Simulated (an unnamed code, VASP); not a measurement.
# One calculation of TiO, two programs

```
CELL_PARAMETERS angstrom
5.08694 0.00000 0.00000
-2.54347 4.40542 0.00000
0.00000 0.00000 2.92967
ATOMIC_POSITIONS crystal
Ti 0.00000 0.00000 0.00000
Ti 0.33333 0.66667 0.50000
Ti 0.66667 0.33333 0.50000
O 0.00000 0.39444 0.00000
O 0.39444 0.00000 0.00000
O 0.60556 0.60556 0.00000
```

Change from the starting cell: volume scaled by 1.06.

Alike in both runs: task single point; functional PBE; k mesh 6 × 6 × 9; occupations fermi-dirac, width 0.05 eV; no spin polarisation.

|  | VASP | unnamed code |
| --- | --- | --- |
| version | VASP 6.6.1 | unnamed code |
| potentials or method | VASP PAW PBE potentials, release 64 (Ti_sv, O) | unnamed-code PAW |
| plane-wave cutoff (eV) | 520 | 420 |
| valence electrons in the cell | 54 | 54 |

|  | VASP | unnamed code | unnamed code less VASP |
| --- | --- | --- | --- |
| gap on the k mesh at the Fermi level (eV) | none | none | - |
| pressure (GPa) | -8.8 | -9.3 | -0.55 |
| largest component of the traceless stress (GPa) | 0.55 | 0.50 | -0.051 |
| rms of the force components (eV/Å) | 0.070 | 0.075 | +0.0051 |

Atom by atom the forces differ by 0.005 eV/Å (rms over components). A gap of «none» marks a metal or a gap that the smearing closes. The functional is the same, so the differences come from potentials, cutoffs and numerics.

Caveats: semilocal functionals often make such compounds metallic where correlation or magnetic order opens a gap, which also shifts bond lengths; the pressure holds a Pulay correction of +0.6 GPa for the finite cutoff (unnamed code).

How long it took:

|  | VASP | unnamed code |
| --- | --- | --- |
| wall time | not given | 3.2 s |
| run on | 1 core | 2 threads |
| processor | Intel Xeon Platinum 8488C (Sapphire Rapids) | Intel Xeon at 2.7 GHz |
| launch command | `mpirun -np 1 vasp_std > vasp.out` | `dft run input.yaml --threads 2 --pin off --max-ram 5120MiB --backend cpu --events-out ev --progress --plain --runs-dir out` |

Each time is that of a single run on a shared host, so it is rough. A run may also have computed things that aren't shown. The unnamed code was a development build. These times show the scale of the cost.
